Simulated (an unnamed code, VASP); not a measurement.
# ZrN: VASP beside the unnamed code

File INCAR:

```
  PREC = Accurate
  ENCUT = 520
  EDIFF = 1E-7
  ISMEAR = -1
  SIGMA = 0.05
  LREAL = False
  LASPH = True
  NELM = 60
  ALGO = Normal
  ISIF = 2
  LWAVE = False
  LCHARG = False
  GGA = PE
  NBANDS = 25
```

File KPOINTS:

```
Automatic mesh
0
Gamma
  10 10 5
```

File POSCAR:

```
ZrN
1.0
    3.2083543496      0.0000000000      0.0000000000
   -1.6041771749      2.7785163711      0.0000000000
    0.0000000000      0.0000000000      5.5265313012
Zr N
2 2
Direct
    0.6666666667      0.3333333333      0.7500000000
    0.3333333333      0.6666666667      0.2500000000
    0.0000000000      0.0000000000      0.5000000000
    0.0000000000      0.0000000000      0.0000000000
```

Contents of input.yaml:

```yaml
crystal:
  lattice:
    - [3.2083543496, 0.0, 0.0]
    - [-1.6041771749, 2.7785163711, 0.0]
    - [0.0, 0.0, 5.5265313012]
  atoms:
    - { symbol: Zr, position: [0.6666666667, 0.3333333333, 0.75] }
    - { symbol: Zr, position: [0.3333333333, 0.6666666667, 0.25] }
    - { symbol: "N", position: [0.0, 0.0, 0.5] }
    - { symbol: "N", position: [0.0, 0.0, 0.0] }
hamiltonian:
  xc: pbe
  pseudopotentials: { kind: paw }
kpoints:
  mp_grid: { grid: [10, 10, 5] }
scf:
  occupations: { method: fermi_dirac, width: 0.05 }
output:
  forces: true
  stress: true
  eigenvalues: true
```

Change from the starting cell: volume scaled by 1.02.

Alike in both runs: task single point; functional PBE; k mesh 10 × 10 × 5; occupations fermi-dirac, width 0.05 eV; no spin polarisation.

|  | VASP | unnamed code |
| --- | --- | --- |
| version | VASP 6.6.1 | unnamed code |
| potentials or method | VASP PAW PBE potentials, release 64 (Zr_sv, N) | unnamed-code PAW |
| plane-wave cutoff (eV) | 520 | 420 |
| valence electrons in the cell | 34 | 34 |

VASP gave:

```
gap on the k mesh at the Fermi level (eV)       : none
pressure (GPa)                                  : -3.6
largest component of the traceless stress (GPa) : 0.19
```

Task: Estimate the unnamed code's values.

Result: gap on the k mesh at the Fermi level (eV): none; pressure (GPa): -3.8; largest component of the traceless stress (GPa): 0.20.

A gap of «none» marks a metal or a gap that the smearing closes.

Caveats: the pressure holds a Pulay correction of +0.4 GPa for the finite cutoff (unnamed code).

Cost of the runs:

|  | VASP | unnamed code |
| --- | --- | --- |
| wall time | not given | 3.3 s |
| run on | 1 core | 2 threads |
| processor | AMD EPYC 7R43 (Zen 3) | Intel Xeon at 2.7 GHz |
| launch command | `mpirun -np 1 vasp_std > vasp.out` | `dft run input.yaml --threads 2 --pin off --max-ram 5120MiB --backend cpu --events-out ev --progress --plain --runs-dir out` |

Each run was timed once on a host shared with other jobs, which can slow it. A run may also have computed things that aren't shown. The unnamed code was a development build.
